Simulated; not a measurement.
Crystal: LaGe3Rh.

```
La Rh Ge
1.0
    -2.21609    2.21609    5.05065
     2.21609   -2.21609    5.05065
     2.21609    2.21609   -5.05065
La Rh Ge
1 1 3
Direct
  0.57868 0.57868 0.00000
  0.23888 0.23888 0.00000
  0.00038 0.00038 0.00000
  0.84193 0.34193 0.50000
  0.34193 0.84193 0.50000
```

The cell is a database's computed one.

```yaml
Program: an electronic-structure code
Task: relaxation of cell and atoms
Functional: RPBE
Potentials_or_basis: built-in PAW
Cutoff: "420 eV (not typed: the program's choice for these potentials)"
k_mesh: 7 × 7 × 7
Occupations: fermi-dirac, width 0.05 eV
Spin: no spin polarisation
```

At the start: volume 19.84 Å³/atom.

Question: How do energy, volume and symmetry change on relaxing?

Answer: It ends after 5 steps and the volume is 20.67 Å³/atom (+4.2 %); space group I4mm (No. 107, to 0.05 Å).

Step by step:
| step | energy change (eV) | largest force (eV/Å) | volume (Å³) |
| --- | --- | --- | --- |
| 1 | 0.0000 | 0.1357 | 99.22 |
| 2 | -0.0440 | 0.0759 | 104.96 |
| 3 | -0.0520 | 0.0114 | 103.49 |
| 4 | -0.0521 | 0.0031 | 103.37 |
| 5 | -0.0532 | 0.0029 | 103.37 |

Final structure:
```
La Rh Ge
1.0
    -2.24785    2.24785    5.11420
     2.24785   -2.24785    5.11420
     2.24785    2.24785   -5.11420
La Rh Ge
1 1 3
Cartesian
  0.0000 0.0000 5.9191
  0.0000 0.0000 2.4438
  0.0000 0.0000 0.0065
  0.0000 2.2479 3.4958
  2.2479 0.0000 3.4958
```

Caveat: the plane-wave basis is chosen anew once the cell has moved, so the energies of steps on either side of that aren't comparable; the PAW data sets come from PBE, with cores solved anew for the run's functional, which leaves a small shift of forces and pressure.

The RPBE cell relaxation behind this (5 atoms in its input) took 56 s of wall time on 2 threads of Arm Neoverse V2, with a peak memory of 0.51 GiB. Launch command: `dft run input.yaml --threads 2 --pin off --max-ram 5632MiB --backend cpu --events-out ev --progress --plain --runs-dir out`. The host was shared, so the time is rough. The program was a development build.
